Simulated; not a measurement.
# TlCrSe2 under changes of volume

One of the cells (25.721 Å³/atom); the others are scaled copies at fixed shape and fractional positions:

```xyz
4
Lattice="1.7945 1.0360 9.2234 -1.7945 1.0360 9.2234 0.0000 -2.0721 9.2234" Properties=species:S:1:pos:R:3 pbc="T T T"
Tl    0.0000    0.0000   13.8351
Se    0.0000    0.0000   17.0274
Se    0.0000    0.0000   10.6429
Cr    0.0000    0.0000    0.0000
```

The cell comes from a database or a generator and needn't be the stable form of this composition.

* Program: an electronic-structure code
* Functional: PBE
* Potentials or basis: built-in PAW
* Cutoff: 420 eV (not typed: the program's choice for these potentials)
* k mesh: 9 × 9 × 9
* Occupations: fermi-dirac, width 0.05 eV
* Spin: collinear spin, ferromagnetic start
* Starting moments: [0.0, 0.0, 0.0, 3.0] μB

```csv
volume (Å³/atom),energy over the lowest point (meV/atom),pressure (GPa),moment (μB per cell),largest force (eV/Å)
24.178,13.87,3.4,2.56,0.434
24.693,5.29,2.0,2.56,0.264
25.207,?,?,?,?
25.721,0.00,-0.3,2.58,0.035
26.236,2.47,-1.2,2.59,0.167
26.750,7.86,-2.1,2.60,0.287
27.265,15.88,-2.9,2.61,0.398
```

What does the run at 25.207 Å³/atom give?

Energy over the lowest point 0.81 meV/atom; pressure 0.8 GPa; moment 2.57 μB per cell; largest force 0.108 eV/Å.

Worked out: A Birch-Murnaghan fit of order 3 (a polynomial in V^(-2/3)) to the other rows has its minimum at 25.58 Å³/atom with B0 = V·E''(V) = 52 GPa and B' = 4.6 at fixed shape and positions, which overstates the stiffness. It gives 0.82 meV/atom at 25.207 Å³/atom, against the run's 0.81, and -dE/dV = 0.8 GPa, against 0.8. A straight line through the other rows of the moment, of slope 0.0171 μB per Å³/atom, gives 2.57 μB, against the run's 2.57.

Energies are extrapolated to zero smearing.

Caveats: a cell with one magnetic atom can't hold antiferromagnetic order, which such compounds often take.

Run times: 7 timed runs behind this (PBE single point; inputs of 4 atoms) needed 26 to 32 s of wall time each (median 28 s), on 2 threads of Arm Neoverse V1. Launch command: `dft run input.yaml --threads 2 --pin off --max-ram 5120MiB --backend cpu --events-out ev --progress --plain --runs-dir out`. The hosts were shared, and the program was a development build.
